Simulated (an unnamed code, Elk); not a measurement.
Core levels of NbB₂

```
Nb B
1.0
     3.11109    0.00000    0.00000
    -1.55555    2.69429    0.00000
     0.00000    0.00000    3.34521
Nb B
1 2
Cartesian
  0.0000 0.0000 0.0000
  0.0000 1.7962 1.6726
  1.5555 0.8981 1.6726
```

Atoms are numbered in the order listed.

The cell is the one relaxed in the Materials Project (mp-450), not relaxed further here; entries there can be hypothetical.

Spin polarisation is left out, and whether a magnetic state lies lower isn't shown here.

Computed with Elk 11.2.3 with local patches, DFT, PBE, all-electron APW+lo, Dirac cores, scalar-relativistic bands.

Numerical set-up: a Γ-centred 11×11×9 k mesh, Fermi–Dirac smearing of 0.0816 eV, R·Kmax = 8 on the mean sphere radius, lmax = 10, no spin polarisation; the unnamed code's LAPW agrees with Elk's plain run of this crystal in finding no gap (where the two part, Elk's levels and gaps are left out).

Levels are Kohn–Sham eigenvalues in eV below the Fermi level. Cores are solved by the Dirac equation on point nuclei, without Breit or QED terms; the bands are scalar-relativistic. These are initial-state values: measured binding energies are usually larger (except deep s levels of the heaviest atoms), while splittings and shifts carry over better.

Nb1 (sphere radius 2.23 bohr, 38.25 e inside): 1s 18797.3, 2s 2626.6, 2p1/2 2410.2, 2p3/2 2314.4, 3s 436.09, 3p1/2 354.62, 3p3/2 339.10, 3d3/2 195.30, 3d5/2 192.41

Problem. List the core levels of B2.

Solution. 1s 174.21.

Problem. What are the spin–orbit splittings of the core shells of Nb1?

Solution. 2p 95.8 eV, 3p 15.5 eV, 3d 2.9 eV.

Wall time of the runs with 3 atoms in the input: unnamed code, 32 s. They ran on one thread (processor not recorded). The unnamed code was a development build.
